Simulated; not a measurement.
Working through a breakdown of dispersion, smearing and cutoff terms of GeS, space group Cmcm

Computed with the Python package of the program (0.2.0).

`ges.xyz`
```text
4
Lattice="1.93411895 -5.52899782 0.0 1.93411895 5.52899782 0.0 0.0 0.0 3.86175071" Properties=species:S:1:pos:R:3 pbc="T T T"
Ge    1.93411895   -3.99967537    0.96543768
Ge    1.93411895    3.99967537    2.89631303
S     1.93411895   -1.64871088    0.96543768
S     1.93411895    1.64871088    2.89631303
```

Run as a notebook:

```python
import dft as az

cell = az.Crystal.from_extxyz("ges.xyz")

setup = (
    cell.calculation()
    .kpoints(5, 5, 5)
    .occupations(az.OccupationsMethod.FIXED)
)
with_term = setup.functional("pbesol", dispersion="d3bjatm").basis(380).cutoff_correction(630).run(threads=1).report
without = setup.functional("pbesol").basis(380).run(threads=1).report
finer = setup.functional("pbesol").basis(630).run(threads=1).report
removed = az.free_energy_without(with_term, az.EnergyTerm.DISPERSION)
print(f"dispersion term            {with_term['components']['e_disp']:.5f} eV")
print(f"F less dispersion          {removed:.5f} eV, run without it {without['free_energy_ev']:.5f} eV")
print(f"F less smearing term       {az.free_energy_without(without, az.EnergyTerm.SMEARING):.5f} eV")
print(f"estimated gain to 630 eV   {with_term['cutoff_correction']['energy_ev']:.5f} eV, found {finer['free_energy_ev'] - without['free_energy_ev']:.5f} eV")
```

    DeckWarning: basis.ecutwfc = 380 eV is below the records' recommended 420 eV, and the density's cutoff is lower with it unless basis.ecutrho_ratio is high enough to keep the records' density cutoff: compare with a run at a higher cutoff
    RunWarning: dispersion: an atom stands within reach of a switch of its C6 between two reference coordination numbers of its element: through that C6 alone, e_disp changes by 0.025 eV or more while [...]
    dispersion term            -0.99148 eV
    F less dispersion          -10277.82043 eV, run without it -10277.82043 eV
    F less smearing term       -10277.82043 eV
    estimated gain to 630 eV   -0.00633 eV, found -0.00620 eV

Absolute energies stand on the zero of these potentials, so only differences at equal settings mean something. A total without «per atom» is that of the cell as typed. The cutoff lies under the one recommended for these potentials in some of the runs. The structure comes from a database of computed cells and needn't be a stable or known phase. Warnings are shown shortened and without file and line. Finished in 16 s on 1 thread of Arm Neoverse N1, on a shared host, peak memory 0.46 GiB.
